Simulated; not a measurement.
A sound run on KCrO2 (R-3m), volume scaled by 0.8 (DFT, PBE, PAW with the program's default frozen-core files, scalar-relativistic):

```yaml
crystal:
  lattice:
    - [1.4130156807, 0.8158049836, 5.5365490486]
    - [-1.4130156807, 0.8158049836, 5.5365490486]
    - [0.0, -1.6316099672, 5.5365490486]
  atoms:
    - { symbol: K, position: [0.0, 0.0, 0.0] }
    - { symbol: Cr, position: [0.5, 0.5, 0.5], spin: 3.0 }
    - { symbol: O, position: [0.2241, 0.2241, 0.2241] }
    - { symbol: O, position: [0.7759, 0.7759, 0.7759] }
magnetization:
  spin_polarized: true
kpoints:
  mp_grid: { grid: [13, 13, 13] }
scf:
  occupations: { method: fermi_dirac, width: 0.05 }
hamiltonian:
  xc: pbe
  pseudopotentials: { kind: paw }
output:
  forces: true
  stress: true
  eigenvalues: true
  populations: true
  write_density: true
  write_potential: true
  elf: true
  volumetric_format: npy
```

It converged in 13 iterations. Site moments (μB): K1 0.01, Cr2 2.23, O3 0.07, O4 0.07. Cell moment 3.00 μB. Pressure 57.16 GPa.

The input is then changed, output keys apart:

```diff
-  mp_grid: { grid: [13, 13, 13] }
+  mp_grid: { grid: [13, 13, 13], shift: [0.5, 0.5, 0.5] }
+basis:
+  ecutwfc: "51.4 Ry"
```

Q: What does the program do with it?

A: The run converged. Free energy -6050.9489 eV against -6050.9319 eV, cell moment 3.00 μB, pressure 57.15 GPa.
```
basis.fft_grid_basis auto: the FFT boxes are laid along the combinations [[1, 0, -1], [0, 1, -1], [0, 0, 1]] of the cell's own vectors, 2.826, 2.826 and 5.772 Å long. The dense box has 25×25×50 points. Along the cell's own vectors, as sized, it would have 50×50×50, 4.00 times as many. Of the 12 symmetry operations that the crystal satisfies within crystal.symmetry.tolerance (time reversal apart; o …
Engine: dft
Pseudopotentials: kind: paw
Pseudopotential: K, paw, valence charge 9, recommended cutoff 420 eV (normal), K.paw
Pseudopotential: Cr, paw, valence charge 14, recommended cutoff 420 eV (normal), Cr.paw
Pseudopotential: O, paw, valence charge 6, recommended cutoff 420 eV (normal), O.paw
Functional definition: PBE
  parameter kappa = 0.804
  parameter beta = 0.06672455060314922
  exchange = pbe_x(kappa = kappa, mu = beta*pi^2/3)
  correlation = pbe_c(beta = beta)
Crystal: 4 atoms, lattice volume = 38.293 Å³
Basis set: ecut = 699.3326265218916 eV, 1595 PW (Γ), FFT grids on a1−a3, a2−a3, a3, exchange–correlation on 50×50×100 points (8 copies of the dense FFT grid, shifted against one another)
Bands: 23, of which v1, the nominal top of the filled ones, is band 18 counted from 1 (17 counted from 0)
Symmetry: 12 space group operations
Space group: R-3m (ITA 166), of the structure as read, at distance tolerance 3.4e-5 Å
Magnetic group: BNS 166.97 (UNI 1327), of the structure as read, at distance tolerance 3.4e-5 Å
k-points: 231 of 2197
Non-local potential: K, projectors of the file, l = 0: 3, l = 1: 2, l = 2: 2
Non-local potential: Cr, projectors of the file, l = 0: 3, l = 1: 2, l = 2: 3, l = 3: 1
[...]
  atom   4  O      0.00000000     0.00000000    -1.81916145
  max |Σ_I F_I| component: 6.66e-16 eV/Å
--- Stress (GPa, compression-positive) ---
       60.305128       0.000000       0.000000
        0.000000      60.305128       0.000000
        0.000000       0.000000      50.854737
  P = ⅓ Tr σ = 57.1550 GPa (571.550 kbar)
--- Band table (eV; the first three rows and the last of 462) ---
  k-point 0 ↑: bands = ["-57.5456", "-28.9773", "-28.8151", "-28.8151", "-16.5466", "-5.7282", "-4.5024", "1.0940", "1.8664", "1.8664", "7.6079", "8.6214", "8.6214", "12.1758", "12.2317", "12.2317", "14.0028", "14.0028", "15.4046", "18.6558", "18.6807", "18.6807", "21.3984"]
  k-point 1 ↑: bands = ["-57.5431", "-28.9733", "-28.8357", "-28.8194", "-16.5015", "-5.6691", "-4.4659", "1.0482", "1.6461", "1.8202", "7.7506", "8.6171", "8.6794", "11.7468", "12.0141", "12.1399", "14.1422", "14.2115", "15.4516", "18.5618", "18.6575", "18.9170", "21.6730"]
  k-point 2 ↑: bands = ["-57.5362", "-28.9623", "-28.8925", "-28.8315", "-16.3741", "-5.4740", "-4.4128", "0.9279", "1.1203", "1.6949", "8.0356", "8.6001", "8.8422", "10.7692", "11.5760", "12.0936", "14.2966", "14.5941", "15.5310", "18.2325", "18.6244", "19.4983", "21.2616"]
  k-point 230 ↓: bands = ["-54.6957", "-26.1511", "-26.0466", "-26.0466", "-16.5245", "-5.9667", "-3.6012", "0.6105", "1.8769", "1.8769", "9.1348", "9.2525", "9.2525", "11.3603", "12.2251", "12.2251", "16.9985", "16.9985", "18.1661", "18.6118", "20.1838", "20.1838", "22.1829"]
--- Löwdin populations: 4 sites ---
  site symbol       q [e]    m [muB]
     0      K      8.1235     0.0119
     1     Cr     12.9277     2.7506
     2      O      6.8581     0.0949
     3      O      6.8581     0.0949
  spilling = 0.006647 (of n_electrons = 35.000000)
```

Time and hardware: of two timed runs behind this (inputs of 4 atoms), the shorter needed 31 s of wall time and the longer 44 s, on 2 threads of Arm Neoverse V1. Launch command: `dft run input.yaml --threads 2 --pin off --max-ram 6144MiB --backend cpu --events-out ev --progress --plain --runs-dir out`. The hosts were shared with other jobs. The program was a development build.
